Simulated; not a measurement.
## CsZr2P3O12, one structure, two calculations

Cell: a COD entry, ions relaxed with PBE at fixed cell.

Space group R-3c:H (No. 167); a = 8.5758, c = 24.9061 Å, γ = 120.00°.

| site | Wyckoff | site symmetry | x | y | z |
| --- | --- | --- | --- | --- | --- |
| Cs | 6b | -3. | 0.0000 | 0.0000 | 0.5000 |
| Zr | 12c | 3. | 0.0000 | 0.0000 | 0.6534 |
| P | 18e | .2 | 0.3845 | 0.3333 | 0.0833 |
| O13 | 36f | 1 | 0.8145 | 0.5540 | 0.0363 |
| O25 | 36f | 1 | 0.9743 | 0.7962 | 0.1038 |

One atom of each set is listed; the run and its k-mesh use a cell of 36 atoms with edges of 9.67, 9.67, 9.67 Å.

First run. All values are calculated (DFT, PBE, plane waves and PAW, scalar-relativistic, 420 eV cutoff, Γ-centred 3×3×3 k-points, Fermi–Dirac smearing 0.02 eV), not measured.

| site | V_zz (10²¹ V/m²) | η |
| --- | --- | --- |
| Cs | -10.25 | 0.00 |
| Zr | -2.75 | 0.00 |
| P | -0.66 | 0.44 |
| O13 | 8.98 | 0.08 |
| O25 | 9.28 | 0.08 |

Second run. The same atoms and settings, except that the functional is r2SCAN and the cutoff is 500 eV.

(1) What does the second run give?

Results:

(1) 

```tsv
site	V_zz	η	change of V_zz
Cs	-11.27	0.00	-1.02
Zr	-2.77	0.00	-0.02
P	-0.68	0.32	-0.02
O13	9.11	0.07	+0.13
O25	9.44	0.09	+0.16
```

The largest change of V_zz is on Cs, from -10.25 to -11.27. In per cent, |V_zz| changes by +10 on Cs, +1 on Zr, +3 on P, +2 on O (all sites that start above 0.5).

Without spin–orbit coupling (the program notes it for Cs and Zr) the gradients can shift by some per cent, and by up to a factor of two, as the program warns.
For the first run: At this cell the principal stresses reach 6 GPa in size with PBE, which can matter for small gradients.
For the second run: The largest force is 0.5 eV/Å, so the atoms aren't at the calculated equilibrium and relaxing them would move these values.

Cost: of two timed runs behind this (inputs of 36 atoms), the shorter took 2.2 min of wall time and the longer 4 min, on one thread of Arm Neoverse V2. Launch command: `dft run input.yaml --threads 1 --pin off --max-ram 3072MiB --backend cpu --events-out ev --progress --plain --runs-dir out`. The hosts were shared, so the times are rough. The program was a development build.
